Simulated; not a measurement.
# SrLiAlF6 (P-31c): the equilibrium volume

At what volume is SrLiAlF6 (P-31c) free of pressure?

Program: an electronic-structure code. Level of theory: DFT PBE, scalar-relativistic, plane waves, PAW. These are calculated values, not measurements.

3 further runs of the same task are left out: 3 set aside as unsound or not needed.

**1. The system as given**

Symmetry: P-31c, No. 163, trigonal system. The conventional cell has a = 5.040 Å, b = 5.040 Å, c = 10.247 Å, α = 90.00°, β = 90.00°, γ = 120.00°. Li (site symmetry 32) is surrounded by 6 F at 1.99 Å. Sr (site symmetry -3) has 6 F at 2.42 Å as nearest neighbours. Al (site symmetry 32) is surrounded by 6 F at 1.81 Å. F (site symmetry 1) is surrounded by 1 Al at 1.81 Å and 1 Li at 1.99 Å and 1 Sr at 2.42 Å.

Coordinates:

```xyz
18
Lattice="5.0404 0.0000 0.0000 -2.5202 4.3651 0.0000 0.0000 0.0000 10.2466" Properties=species:S:1:pos:R:3 pbc="T T T"
Li    0.0000    2.9101    2.5617
Li    2.5202    1.4550    7.6850
Sr    0.0000    0.0000    0.0000
Sr    0.0000    0.0000    5.1233
Al    2.5202    1.4550    2.5617
Al    0.0000    2.9101    7.6850
F     1.8755    0.1219    1.5263
F     1.4768    2.8018    6.6496
F    -0.6447    4.2431    6.6496
F    -0.8322    1.6852    6.6496
F     3.3523    2.6799    3.5970
F     3.9970    1.5633    1.5263
F     1.6880    2.6799    1.5263
F     3.1649    0.1219    3.5970
F    -1.4768    2.8018    8.7203
F     1.0434    1.5633    3.5970
F     0.6447    4.2431    8.7203
F     0.8322    1.6852    8.7203
```

**2. At the starting volume (PBE, 6×6×2 mesh)**

Contents of input.yaml:

```yaml
crystal:
  lattice:
    - [5.0403757914, 0.0, 0.0]
    - [-2.5201878957, 4.36509348, 0.0]
    - [0.0, 0.0, 10.24660224]
  atoms:
    - { symbol: Li, position: [0.33333333, 0.66666667, 0.25] }
    - { symbol: Li, position: [0.66666667, 0.33333333, 0.75] }
    - { symbol: Sr, position: [0.0, 0.0, 0.0] }
    - { symbol: Sr, position: [0.0, 0.0, 0.5] }
    - { symbol: Al, position: [0.66666667, 0.33333333, 0.25] }
    - { symbol: Al, position: [0.33333333, 0.66666667, 0.75] }
    - { symbol: F, position: [0.38606777, 0.02793611, 0.14895323] }
    - { symbol: F, position: [0.61393223, 0.64186834, 0.64895323] }
    - { symbol: F, position: [0.35813166, 0.97206389, 0.64895323] }
    - { symbol: F, position: [0.02793611, 0.38606777, 0.64895323] }
    - { symbol: F, position: [0.97206389, 0.61393223, 0.35104677] }
    - { symbol: F, position: [0.97206389, 0.35813166, 0.14895323] }
    - { symbol: F, position: [0.64186834, 0.61393223, 0.14895323] }
    - { symbol: F, position: [0.64186834, 0.02793611, 0.35104677] }
    - { symbol: F, position: [0.02793611, 0.64186834, 0.85104677] }
    - { symbol: F, position: [0.38606777, 0.35813166, 0.35104677] }
    - { symbol: F, position: [0.61393223, 0.97206389, 0.85104677] }
    - { symbol: F, position: [0.35813166, 0.38606777, 0.85104677] }
basis:
  ecutwfc: 420
kpoints:
  mp_grid: { grid: [6, 6, 2] }
hamiltonian:
  xc: pbe
scf:
  occupations: { method: gaussian, width: 0.1 }
output:
  forces: true
  stress: true
  eigenvalues: true
```

Started as:

```bash
dft run input.yaml --threads 8 --pin off --max-ram 14336MiB --backend cpu --events-out ev --progress --plain --runs-dir out
```

What it wrote:

```text
Warning: RAYON_NUM_THREADS=8 ignored (pool sized by the plan → 8); use --threads N
Engine: dft, aarch64-unknown-linux-gnu
Pseudopotentials: kind: paw
Pseudopotential: Li, paw, valence charge 3, recommended cutoff 420 eV (normal), Li.paw
Pseudopotential: Sr, paw, valence charge 10, recommended cutoff 420 eV (normal), Sr.paw
Pseudopotential: Al, paw, valence charge 3, recommended cutoff 420 eV (normal), Al.paw
Pseudopotential: F, paw, valence charge 7, recommended cutoff 420 eV (normal), F.paw
Functional definition: PBE
  parameter kappa = 0.804
  parameter beta = 0.06672455060314922
  exchange = pbe_x(kappa = kappa, mu = beta*pi^2/3)
  correlation = pbe_c(beta = beta)
Crystal: 18 atoms, lattice volume = 225.443 Å³
Basis set: ecut = 420 eV, 4409 PW (Γ), exchange–correlation on 72×72×144 points (8 copies of the dense FFT grid, shifted against one another)
Bands: 76, of which v1, the nominal top of the filled ones, is band 58 counted from 1 (57 counted from 0)
Symmetry: 12 space group operations
Space group: P-31c (ITA 163), of the structure as read, at distance tolerance 6.1e-5 Å
k-points: 14 of 72
Non-local potential: Li, projectors of the file, l = 0: 3, l = 1: 2, l = 2: 1
Non-local potential: Sr, projectors of the file, l = 0: 3, l = 1: 2, l = 2: 2
Non-local potential: Al, projectors of the file, l = 0: 2, l = 1: 2, l = 2: 1
Non-local potential: F, projectors of the file, l = 0: 2, l = 1: 2, l = 2: 1
PAW form: soft (Blöchl's): semilocal exchange-correlation on the pseudo side does not see the compensation charge
PAW one-centre angular grid: Li, 110 points (default); XC on 64 Gauss nodes
PAW one-centre angular grid: Sr, 110 points (default); XC on 64 Gauss nodes
PAW one-centre angular grid: Al, 110 points (default); XC on 64 Gauss nodes
PAW one-centre angular grid: F, 110 points (default); XC on 64 Gauss nodes
Initial density: superposition of atomic densities (neutral atoms: chi_scale 0, normalization atom), corrected by the library's trained network
Initial wavefunctions: pseudopotential atomic-orbital guess
Functional: x = pbe(κ = 0.804, μ = 0.2195149727645171), c = pbe(β = 0.06672455060314922)
SCF iter   1: F=—  HF=-18304.134660 eV  |F-HF|=—  |Δ(HF+E_count)|=         —  Δρ=1.40e-3  dr2=4.03e-3  ethr=1.77e-3  ⟨swp⟩=9.3  Hψ=5630  notcnv=0  defer=16
preconditioner: auto → Resta (q_TF=auto, 2.442 Å⁻¹)  ε∞=3.0  [insulator: Δε(μ)=7.642 eV  Ē_g=18.250 eV  σ=0.100 eV  W_gap=1.00  n_scr=48 (ndim 8)  ℏωp=25.7 eV  f_vac=0.119  D(μ)=0.00/eV (n_scr^D=0)  ε∞_Penn≈3.0]
SCF iter   2: F=—  HF=-18304.144235 eV  |F-HF|=—  |Δ(HF+E_count)|=   9.58e-3  Δρ=1.30e-3  dr2=2.82e-3  ethr=3.48e-6  ⟨swp⟩=3.1  Hψ=2402  notcnv=0  defer=17
SCF iter   3: F=—  HF=-18304.143734 eV  |F-HF|=—  |Δ(HF+E_count)|=   5.02e-4  Δρ=6.25e-4  dr2=8.36e-4  ethr=2.43e-6  ⟨swp⟩=2.9  Hψ=1733  notcnv=0
automatic band count: iteration 3 solves 67 bands in place of 76: the levels show a gap, and the empty bands left out lie too high to hold charge; the band table lists the bands solved (type scf.n_extra_bands for more)
SCF iter   4: F=—  HF=-18304.143937 eV  |F-HF|=—  |Δ(HF+E_count)|=   2.03e-4  Δρ=1.93e-4  dr2=1.12e-4  ethr=7.21e-7  ⟨swp⟩=2.3  Hψ=1519  notcnv=0
SCF iter   5: F=—  HF=-18304.143982 eV  |F-HF|=—  |Δ(HF+E_count)|=   4.53e-5  Δρ=2.43e-5  dr2=1.86e-6  ethr=9.66e-8  ⟨swp⟩=2.0  Hψ=1512  notcnv=0
SCF iter   6: F=—  HF=-18304.144067 eV  |F-HF|=—  |Δ(HF+E_count)|=   8.50e-5  Δρ=1.06e-5  dr2=3.14e-7  ethr=1.60e-9  ⟨swp⟩=2.0  Hψ=1736  notcnv=0
SCF iter   7: F=-18304.144067 eV  HF=-18304.144067 eV  |F-HF|=4.60e-8  |Δ(HF+E_count)|=   3.88e-8  Δρ=4.19e-6  dr2=5.70e-8  ethr=8.62e-11  ⟨swp⟩=9.2  Hψ=4132  notcnv=0
SCF 1 converged in 7 iterations: F = -18304.144067 eV  dr2 = 5.70e-8
SCF converged after 7 iterations
Free energy (F): -18304.144067 eV
Harris-Foulkes:  -18304.144067 eV  (|F-HF|=4.60e-8)
Internal energy: -18304.144067 eV  (E = F + TS)
E sigma→0 (E₀):  -18304.144067 eV
Fermi energy:    5.304672 eV
--- Per-component energies (eV) ---
  E_band       = -834.243186
  E_kinetic    = 3089.693759
  E_local      = -8976.410217  (includes V_loc(G=0)·N_el)
  E_nonlocal   = 1238.371216
  E_hartree    = 3188.870650
  E_xc         = -1416.392129
  E_vxc        = -1651.607321  (∫ρ·V_xc dr)
  E_paw        = -8776.670560  (= ΣΔE_a)
  E_vpaw       = -912.072752  (= ΣTr[D̂ρ^β])
  E_aug_tail   = 0.025133  (compensation charges beyond the density's cutoff)
  E_ewald      = -6651.631918
  E_smearing   = -0.000000  (= −TS)
  E_closure    = -0.000000  (closes the sum)
  Σ components = -18304.144067   (vs F -18304.144067, Δ=0.00e0)
--- Forces (eV/Å), atoms counted from 1 ---
  atom   1  Li     0.00000000     0.00000000     0.00000000
  atom   2  Li     0.00000000    -0.00000000     0.00000000
  atom   3  Sr    -0.00000000     0.00000000     0.00000000
  atom   4  Sr     0.00000000     0.00000000     0.00000000
  atom   5  Al     0.00000000    -0.00000000     0.00000000
  atom   6  Al    -0.00000000     0.00000000     0.00000000
  atom   7  F     -0.11066028    -0.17721605    -0.22538275
  atom   8  F      0.20880374     0.00722659    -0.22538275
  atom   9  F     -0.11066028     0.17721605    -0.22538275
  atom  10  F     -0.09814346    -0.18444264    -0.22538275
  atom  11  F      0.09814346     0.18444264     0.22538275
  atom  12  F      0.20880374    -0.00722659    -0.22538275
  atom  13  F     -0.09814346     0.18444264    -0.22538275
  atom  14  F      0.11066028    -0.17721605     0.22538275
  atom  15  F     -0.20880374     0.00722659     0.22538275
  atom  16  F     -0.20880374    -0.00722659     0.22538275
  atom  17  F      0.11066028     0.17721605     0.22538275
  atom  18  F      0.09814346    -0.18444264     0.22538275
  max |Σ_I F_I| component: 1.39e-16 eV/Å
--- Stress (GPa, compression-positive) ---
        4.715711       0.000000      -0.000000
        0.000000       4.715711      -0.000000
       -0.000000       0.000000       4.476100
  P = ⅓ Tr σ = 4.6358 GPa (46.358 kbar)
--- Band table (eV; the first three rows and the last of 14) ---
  k-point 0: bands = ["-38.9957", "-38.9957", "-28.6051", "-28.6040", "-19.1612", "-19.0993", "-18.4512", "-18.3819", "-18.3764", "-18.3764", "-18.3567", "-18.3567", "-18.1193", "-18.1193", "-18.0940", "-18.0940", "-10.6344", "-10.6344", "-10.6010", "-10.6010", "-10.5764", "-10.5261", "-2.5610", "-2.3468", "-1.5319", "-1.5319", "-1.1208", "-1.1208", "-1.0778", "-1.0532", "-0.8982", "-0.8147", "-0.8147", "-0.6376", "-0.5645", "-0.5645", "0.0623", "0.0623", "0.3102", "0.3981", "0.3981", "0.4509", "0.6083", "0.6083", "0.6600", "0.8882", "1.0243", "1.0243", "1.1489", "1.1880", "1.1880", "1.1993", "1.2560", "1.2560", "1.3457", "1.3457", "1.4614", "1.4614", "9.1244", "10.5546", "11.3784", "11.6029", "11.6093", "11.6093", "11.6699", "11.6699", "12.3335"]
  k-point 1: bands = ["-38.9957", "-38.9957", "-28.6045", "-28.6045", "-19.1318", "-19.1318", "-18.4151", "-18.4151", "-18.3670", "-18.3670", "-18.3670", "-18.3670", "-18.1062", "-18.1062", "-18.1062", "-18.1062", "-10.6177", "-10.6177", "-10.6177", "-10.6177", "-10.5514", "-10.5514", "-2.4536", "-2.4536", "-1.3549", "-1.3549", "-1.3549", "-1.3549", "-1.0801", "-1.0801", "-0.7876", "-0.7876", "-0.6915", "-0.6915", "-0.6915", "-0.6915", "0.2297", "0.2297", "0.2297", "0.2297", "0.4334", "0.4334", "0.8461", "0.8461", "0.8486", "0.8486", "0.8486", "0.8486", "1.0785", "1.0785", "1.2213", "1.2213", "1.2213", "1.2213", "1.4019", "1.4019", "1.4019", "1.4019", "9.6902", "9.6902", "11.4998", "11.4998", "11.6401", "11.6401", "11.6401", "11.6401", "13.2918"]
  k-point 2: bands = ["-38.9957", "-38.9957", "-28.6045", "-28.6035", "-19.1284", "-19.0867", "-18.4285", "-18.4100", "-18.3984", "-18.3972", "-18.3813", "-18.3435", "-18.1133", "-18.1114", "-18.1084", "-18.0986", "-10.6320", "-10.6217", "-10.6047", "-10.6022", "-10.5706", "-10.5347", "-2.5171", "-2.4029", "-1.4748", "-1.4125", "-1.2351", "-1.1940", "-1.1425", "-1.1235", "-0.8141", "-0.7571", "-0.6873", "-0.5797", "-0.5311", "-0.3622", "0.0140", "0.0955", "0.1327", "0.3479", "0.4555", "0.5814", "0.6115", "0.6695", "0.7907", "0.8546", "0.9247", "1.0133", "1.0215", "1.0483", "1.0993", "1.1306", "1.2023", "1.2375", "1.3584", "1.4236", "1.4479", "1.4492", "9.4860", "10.7541", "11.4101", "11.4850", "11.5336", "11.5793", "11.6595", "11.9889", "12.4517"]
  k-point 13: bands = ["-38.9956", "-38.9956", "-28.6021", "-28.6020", "-19.0070", "-19.0070", "-18.5094", "-18.5094", "-18.4798", "-18.3858", "-18.3420", "-18.3420", "-18.1491", "-18.1491", "-18.1487", "-18.0439", "-10.6202", "-10.6202", "-10.5904", "-10.5904", "-10.5743", "-10.5417", "-2.4384", "-2.4384", "-1.3372", "-1.3372", "-1.2805", "-1.1352", "-1.1352", "-1.0337", "-0.6508", "-0.6508", "-0.4211", "-0.3602", "-0.3212", "-0.3212", "-0.1783", "-0.1783", "0.0521", "0.3076", "0.5485", "0.5849", "0.5849", "0.6141", "0.7172", "0.7172", "0.7783", "0.8600", "0.9090", "0.9090", "0.9491", "0.9491", "1.3675", "1.3754", "1.3754", "1.4258", "1.4258", "1.4683", "11.3998", "11.3998", "11.4339", "11.4339", "11.7005", "11.8521", "12.1540", "12.1540", "12.7641"]
```

Run time: 2.3 s. Hardware: 8 threads of Arm Neoverse V1, shared host; peak memory 1.1 GiB.

Result: volume 12.525 Å³/atom, pressure 4.64 GPa, gap on the mesh 7.64 eV.

(Continued in part 2 of 2.)
